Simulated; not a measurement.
A plane-wave DFT run (scalar-relativistic PAW potentials unless the input names others): input and command.

```yaml
crystal:
  lattice:
    - [2.0092495151, 1.1600407484, 13.2274039252]
    - [-2.0092495151, 1.1600407484, 13.2274039252]
    - [0.0, -2.3200814968, 13.2274039252]
  atoms:
    - { symbol: Cd, position: [0.0, 0.0, 0.0] }
    - { symbol: Cd, position: [0.5, 0.5, 0.5] }
    - { symbol: Br, position: [0.20607552, 0.20607552, 0.20607552] }
    - { symbol: Br, position: [0.79392448, 0.79392448, 0.79392448] }
    - { symbol: Br, position: [0.62725662, 0.62725662, 0.62725662] }
    - { symbol: Br, position: [0.37274338, 0.37274338, 0.37274338] }
basis:
  ecutwfc: 420
  ecutrho_ratio: 6
kpoints:
  mp_grid: { grid: [6, 6, 6] }
hamiltonian:
  xc: pbe
scf:
  occupations: { method: gaussian, width: 0.02 }
  mixing: { preconditioner: kerker }
output:
  forces: true
  eigenvalues: true
  stress: true
relax:
  adjacent_minimum: "off"
  f_tol: 0.01
  max_steps: 80
  cell: { stress_tol: 0.05 }
```

```bash
dft run input.yaml --threads 1 --pin off --max-ram 2560MiB --backend cpu --events-out ev --progress --plain --runs-dir out
```

Abridged log:
```
Pseudopotentials: kind: paw
Pseudopotential: Cd, paw, valence charge 20, recommended cutoff 420 eV (normal)
Pseudopotential: Br, paw, valence charge 7, recommended cutoff 420 eV (normal)
Functional definition: PBE
Crystal: 6 atoms, lattice volume = 184.983 Å³
Basis set: ecut = 420 eV, 3633 PW (Γ), FFT grids on a1−a3, a2−a3, a3, exchange–correlation on 72×72×240 points (8 copies of the dense FFT grid, shifted against one another)
Bands: 41, of which v1, the nominal top of the filled ones, is band 34 counted from 1 (33 counted from 0)
Symmetry: 12 space group operations
Space group: R-3m (ITA 166), of the structure as read, at distance tolerance 5.7e-5 Å
k-points: 32 of 216
Initial density: superposition of atomic densities (neutral atoms: chi_scale 0, normalization atom), corrected by the library's trained network
Initial wavefunctions: pseudopotential atomic-orbital guess
Functional: x = pbe(κ = 0.804, μ = 0.21951497), c = pbe(β = 0.06672455)
SCF iter   1: F=—  HF=-27646.911334 eV  |F-HF|=—  |Δ(HF+E_count)|=         —  Δρ=7.30e-4  dr2=3.35e-3  ethr=1.77e-3  ⟨swp⟩=8.8  Hψ=5924  notcnv=0  defer=1
SCF iter   2: F=—  HF=-27646.914287 eV  |F-HF|=—  |Δ(HF+E_count)|=   2.95e-3  Δρ=4.18e-4  dr2=3.96e-4  ethr=4.92e-6  ⟨swp⟩=3.2  Hψ=2989  notcnv=0  defer=63
SCF iter   3: F=—  HF=-27646.914277 eV  |F-HF|=—  |Δ(HF+E_count)|=   9.95e-6  Δρ=2.75e-4  dr2=1.97e-4  ethr=5.82e-7  ⟨swp⟩=1.7  Hψ=1443  notcnv=0  defer=63
SCF iter   4: F=—  HF=-27646.914285 eV  |F-HF|=—  |Δ(HF+E_count)|=   7.86e-6  Δρ=4.77e-5  dr2=4.64e-5  ethr=2.90e-7  ⟨swp⟩=2.0  Hψ=1878  notcnv=0  defer=63
SCF iter   5: F=—  HF=-27646.914362 eV  |F-HF|=—  |Δ(HF+E_count)|=   7.65e-5  Δρ=3.53e-5  dr2=3.41e-5  ethr=6.82e-8  ⟨swp⟩=1.4  Hψ=1320  notcnv=0  defer=63
SCF iter   6: F=—  HF=-27646.914355 eV  |F-HF|=—  |Δ(HF+E_count)|=   6.18e-6  Δρ=3.26e-5  dr2=2.13e-5  ethr=5.01e-8  ⟨swp⟩=1.1  Hψ=1234  notcnv=0  defer=63
SCF iter   7: F=—  HF=-27646.914347 eV  |F-HF|=—  |Δ(HF+E_count)|=   8.76e-6  Δρ=1.96e-5  dr2=4.63e-6  ethr=3.13e-8  ⟨swp⟩=2.0  Hψ=1580  notcnv=0  defer=63
SCF iter   8: F=—  HF=-27646.914346 eV  |F-HF|=—  |Δ(HF+E_count)|=   4.47e-7  Δρ=1.41e-5  dr2=1.26e-6  ethr=6.80e-9  ⟨swp⟩=2.0  Hψ=1666  notcnv=0  defer=63
   ...
SCF iter   2: F=—  HF=-27646.949660 eV  |F-HF|=—  |Δ(HF+E_count)|=   1.47e-5  Δρ=6.22e-5  dr2=1.42e-6  ethr=7.96e-9  ⟨swp⟩=2.9  Hψ=2670  notcnv=0
SCF iter   3: F=—  HF=-27646.949663 eV  |F-HF|=—  |Δ(HF+E_count)|=   2.59e-6  Δρ=1.44e-5  dr2=8.74e-8  ethr=2.08e-9  ⟨swp⟩=2.8  Hψ=2380  notcnv=0
SCF iter   4: F=—  HF=-27646.949663 eV  |F-HF|=—  |Δ(HF+E_count)|=   1.21e-7  Δρ=1.09e-6  dr2=2.76e-9  ethr=1.29e-10  ⟨swp⟩=2.1  Hψ=1969  notcnv=0
SCF iter   5: F=—  HF=-27646.949663 eV  |F-HF|=—  |Δ(HF+E_count)|=   2.07e-9  Δρ=3.18e-7  dr2=7.61e-10  ethr=4.06e-12  ⟨swp⟩=2.5  Hψ=2402  notcnv=0
SCF iter   6: F=—  HF=-27646.949663 eV  |F-HF|=—  |Δ(HF+E_count)|=  2.98e-10  Δρ=2.15e-7  dr2=3.55e-10  ethr=1.12e-12  ⟨swp⟩=2.6  Hψ=2267  notcnv=0
SCF iter   7: F=—  HF=-27646.949663 eV  |F-HF|=—  |Δ(HF+E_count)|=  4.37e-11  Δρ=8.27e-8  dr2=1.59e-10  ethr=1.00e-12  ⟨swp⟩=2.2  Hψ=1938  notcnv=0
SCF iter   8: F=—  HF=-27646.949663 eV  |F-HF|=—  |Δ(HF+E_count)|=  2.91e-11  Δρ=5.23e-8  dr2=9.46e-11  ethr=1.00e-12  ⟨swp⟩=1.0  Hψ=1312  notcnv=0
SCF iter   9: F=-27646.949663 eV  HF=-27646.949663 eV  |F-HF|=4.73e-11  |Δ(HF+E_count)|=  1.46e-11  Δρ=3.05e-8  dr2=5.68e-11  ethr=1.00e-12  ⟨swp⟩=4.0  Hψ=4320  notcnv=0
SCF 7 converged in 9 iterations: F = -27646.949663 eV  dr2 = 5.68e-11
SCF converged after 9 iterations
Free energy (F): -27646.949663 eV
Harris-Foulkes:  -27646.949663 eV  (|F-HF|=4.73e-11)
Internal energy: -27646.949663 eV  (E = F + TS)
E sigma→0 (E₀):  -27646.949663 eV
Fermi energy:    3.742255 eV
--- Forces (eV/Å), atoms counted from 1 ---
  atom   1  Cd     0.00000000     0.00000000     0.00000000
  atom   2  Cd     0.00000000     0.00000000     0.00000000
  atom   3  Br     0.00000000     0.00000000    -0.00216709
  atom   4  Br     0.00000000     0.00000000     0.00216709
  atom   5  Br     0.00000000     0.00000000     0.00206285
  atom   6  Br     0.00000000     0.00000000    -0.00206285
--- Stress (GPa, compression-positive) ---
       -0.015515       0.000000       0.000000
        0.000000      -0.015515       0.000000
        0.000000       0.000000      -0.000704
  P = ⅓ Tr σ = -0.0106 GPa (-0.106 kbar)
--- Relaxed structure (6 steps of the walk, 6 accepted, 1 SCFs on fresh bases) ---
  F+E_penalty+E_count = -27646.94966273 eV   max|allowed force component| = 2.167e-3 eV/Å   (the final SCF, on the basis selected at the relaxed cell)
  cell:  # Å, volume = 206.0235 Å³
    - [2.03320179, 1.17386960, 14.38683153]
    - [-2.03320179, 1.17386960, 14.38683153]
    - [0.0, -2.34773920, 14.38683153]
  atoms:
    - { symbol: Cd, position: [0.0, 0.0, 0.0] }
    - { symbol: Cd, position: [0.49999999, 0.49999999, 0.49999999] }
    - { symbol: Br, position: [0.20292963, 0.20292963, 0.20292963] }
    - { symbol: Br, position: [0.79707036, 0.79707036, 0.79707036] }
    - { symbol: Br, position: [0.63040336, 0.63040336, 0.63040336] }
    - { symbol: Br, position: [0.36959663, 0.36959663, 0.36959663] }
```

Apart from outputs and empty bands, the input differs from a reference run on usual settings in scf.mixing.preconditioner: not typed → "kerker"; basis.ecutrho_ratio: not typed → 6. The reference, at the same start, ended its own course with a relaxed volume of 34.34 Å³/atom, pressure -0.01 GPa, largest force 0.002 eV/Å, gap on the mesh 2.95 eV. This run converged in 55 SCF iterations over all its steps (reference: 42) with an energy at zero smearing within 0.01 meV/atom of the reference's, a relaxed volume of 34.34 Å³/atom, pressure -0.01 GPa, largest force 0.002 eV/Å, gap on the mesh 2.95 eV.

Time: 90 s on 1 thread of Arm Neoverse V2, on a shared host, peak memory 0.59 GiB.